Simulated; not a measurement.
# PbClF: the band gap up the ladder of functionals

An exercise on one series of results from a longer session: the logs are not shown, and one member is left open.

The runs shown are made with an electronic-structure code. PAW datasets, plane waves. Computed at 0 K without zero-point motion; spin polarisation is off.

**The cell**

The cell was relaxed beforehand with r2SCAN+rVV10.

It is tetragonal, P4/nmm (No. 129); a = 4.087 Å, c = 7.188 Å in the conventional setting, 20.01 Å³ an atom. Around Pb lie 4 F at 2.52 Å and 5 Cl at 3.07–3.19 Å; around Cl lie 5 Pb at 3.07–3.19 Å and 4 F at 3.25 Å; around F lie 4 Pb at 2.52 Å and 4 F at 2.89 Å and 4 Cl at 3.25 Å.

As a file:

Space group P4/nmm:1 (No. 129). a = 4.087 Å, b = 4.087 Å, c = 7.188 Å, α = 90.00°, β = 90.00°, γ = 90.00°
| atom | site | symmetry | x | y | z |
| --- | --- | --- | --- | --- | --- |
| Pb | 2c | 4mm | 0.0000 | 0.5000 | 0.2056 |
| Cl | 2c | 4mm | 0.0000 | 0.5000 | 0.6491 |
| F | 2a | -4m2 | 0.0000 | 0.0000 | 0.0000 |

The first run:

File input.yaml:

```yaml
crystal:
  lattice:
    - [4.086925998, 0.0, 0.0]
    - [0.0, 4.086925998, 0.0]
    - [0.0, 0.0, 7.1879114327]
  atoms:
    - { symbol: Pb, position: [0.0, 0.5, 0.2055994534] }
    - { symbol: Pb, position: [0.5, 0.0, 0.7944005466] }
    - { symbol: Cl, position: [0.0, 0.5, 0.6491490481] }
    - { symbol: Cl, position: [0.5, 0.0, 0.3508509519] }
    - { symbol: F, position: [0.0, 0.0, 0.0] }
    - { symbol: F, position: [0.5, 0.5, 0.0] }
kpoints:
  mp_grid: { grid: [6, 6, 4] }
  band_path:
    path:
      - [[0.0, 0.0, 0.0], [6.389680289153e-51, 0.5, 0.0], [0.5, 0.5, 0.0], [0.0, 0.0, 0.0], [0.0, 0.0, 0.5], [6.389680289153e-51, 0.5, 0.5], [0.5, 0.5, 0.5], [0.0, 0.0, 0.5]]
      - [[6.389680289153e-51, 0.5, 0.0], [6.389680289153e-51, 0.5, 0.5]]
      - [[0.5, 0.5, 0.0], [0.5, 0.5, 0.5]]
    npoints: 10
hamiltonian:
  xc: pbe
scf:
  occupations: { method: fermi_dirac, width: 0.02 }
  n_extra_bands: 5
output:
  forces: true
  stress: true
  eigenvalues: true
```

Launch:

```bash
dft run input.yaml --threads 2 --pin off --max-ram 29491MiB --backend cpu --events-out ev --progress --plain --runs-dir out
```

Among the steps run: PBE band path; r2SCAN at the same geometry; HSE06 at the same geometry; Single point with PBE+SOC; PBE0; Single point with LDA; DDH-PBE0; Single point with Hartree-Fock.

One of the session's tables, all rows but one given; the rest of the session is left out.

| level | gap (eV) |
| --- | --- |
| PBE | 3.47 |
| r2SCAN | 3.91 |
| HSE06 | ? |
| PBE+SOC | 3.14 |
| PBE0 | 5.22 |
| LDA | 3.20 |
| DDH-PBE0 | 4.97 |
| Hartree-Fock | 10.83 |

Q: Estimate the row for HSE06 from the others.

As computed: gap (eV): 4.52. In the column «gap (eV)» it lies between r2SCAN (3.91) and DDH-PBE0 (4.97).

Meshes: PBE 6×6×4, r2SCAN 6×6×4, HSE06 4×4×2, PBE+SOC 6×6×4, PBE0 4×4×2, LDA 6×6×4, DDH-PBE0 4×4×2, Hartree-Fock 4×4×2

Against HSE06, PBE is short by 1.05 eV, at 77 % of it, and r2SCAN 86 %. PBE0 lies 0.70 eV above HSE06, which differs from it by screening the long-range exchange. The levels disagree on whether the gap is direct.

Caveats from the session: Warnings in the runs' records: stress exchange threshold loose, stress scf threshold loose.

Time and hardware: 8 timed runs behind this (inputs of 6 atoms) took 4.4 s to 2 min of wall time each (median 21 s), on 2 threads of AMD EPYC 7R13 (Zen 3), plus one NVIDIA H100 GPU for 5 of the runs. Among them: LDA single point, 4.4 s on 2 threads; PBE band structure, 6.3 s on 2 threads; r2SCAN single point, 7.5 s on 2 threads; PBE0 single point, 30 s on one NVIDIA H100 GPU, with 2 threads; HSE06 single point, 60 s on one NVIDIA H100 GPU, with 2 threads. This isn't a like-for-like benchmark. The hosts were shared with other jobs. The program was a development build.
